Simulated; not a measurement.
# Cu3N: the effect of functional

Cu3N:

```
Cu N
1.0
     3.80700    0.00000    0.00000
     0.00000    3.80700    0.00000
     0.00000    0.00000    3.80700
Cu N
3 1
Direct
  0.00000 0.00000 0.50000
  0.00000 0.50000 0.00000
  0.50000 0.00000 0.00000
  0.00000 0.00000 0.00000
```

Alike in all runs:

```yaml
Program: an electronic-structure code
Task: band structure
Potentials_or_basis: all-electron LAPW, scalar-relativistic
Basis_error_allowed: 0.002 eV/atom
k_mesh: 7 × 7 × 7
Occupations: fermi-dirac, width 0.05 eV
Spin: no spin polarisation
```

Question: One run gave: pressure -2.0 GPa. Which functional did it use?
A. LDA
B. r2SCAN
C. PBEsol

Answer: B.

```tsv
functional	cutoff	pressure (GPa)
LDA	411 eV (chosen from the basis error)	-8.7
PBEsol	410 eV (chosen from the basis error)	-4.2
r2SCAN	411 eV (chosen from the basis error)	-2.0
```

Runs at the PBE level aren't shown here.

Wall-clock times with 4 atoms in the input: LDA band structure, 16 s; PBEsol band structure, 17 s; r2SCAN band structure, 19 s. They ran on 2 threads of Arm Neoverse V2. This isn't a like-for-like benchmark. The hosts were shared, and the program was a development build.
